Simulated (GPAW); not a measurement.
Runs of GPAW 26.7.0 on CSO. The structure is trigonal, space group R3m (No. 160). The conventional cell has a = 6.588 Å, b = 6.588 Å, c = 6.071 Å, α = 90.00°, β = 90.00°, γ = 120.00°. S (site symmetry 3m) has 1 C at 1.56 Å as nearest neighbours. Around O (site symmetry 3m) lie 1 C at 1.18 Å. C (site symmetry 3m) has 1 O at 1.18 Å as nearest neighbours. The cell comes from a database or a generator and needn't be the stable form of this composition.

```csv
task,level,potentials or basis,k mesh,band path,band points,gap on the mesh (eV),pressure (GPa),V0 of scaled cells (Å³/atom),B0 (GPa),largest force (eV/Å)
single point,TB-mBJ,"GPAW PAW data sets for LDA (gpaw-data 1.2.1), pw",6 × 6 × 6,-,-,5.93,-,-,-,-
equation of state,LDA,"the program's PAW data sets (release 1.2.1) made for this functional, pw",5 × 5 × 5,-,-,-,-,24.54,(c),-
band structure,PBE,"GPAW PAW data sets (gpaw-data 1.2.1), pw",5 × 5 × 5,GPZQGFP1Q1LZ,100,4.96,0.2,-,-,0.81
equation of state,PBEsol,"PAW data sets generated in the run's folder for this functional, pw",5 × 5 × 5,-,-,-,-,25.18,65,-
band structure,PBEsol,"PAW data sets generated in the run's folder for this functional, pw",5 × 5 × 5,GPZQGFP1Q1LZ,100,(a),(b),-,-,0.86
```

Alike in all rows: no spin polarisation; cell as given; cutoff (eV) 800; smearing fermi-dirac 0.05 eV.

Task: Fill in the values left out.

Result: (a) 4.95; (b) -0.5; (c) 68.

Caveats: the cell was scaled at fixed shape and fractional positions, which overstates the stiffness of a crystal with free parameters, most of all of layers and chains (some runs); a model potential gives levels but no total energy (some runs); the PAW data sets were made with another functional, which shifts forces and pressure a little (some runs).

A k mesh can miss the band edges.

Wall-clock times with 3 atoms in the input: PBE band structure, 84 s; PBEsol band structure, 84 s; LDA equation of state, 1.7 min; PBEsol equation of state, 1.9 min; TB-mBJ single point, 4.3 min. They ran on one thread of AMD EPYC 7B13 (Zen 3). The times give a sense of scale, and aren't a controlled comparison. The hosts were shared, so the times are rough.
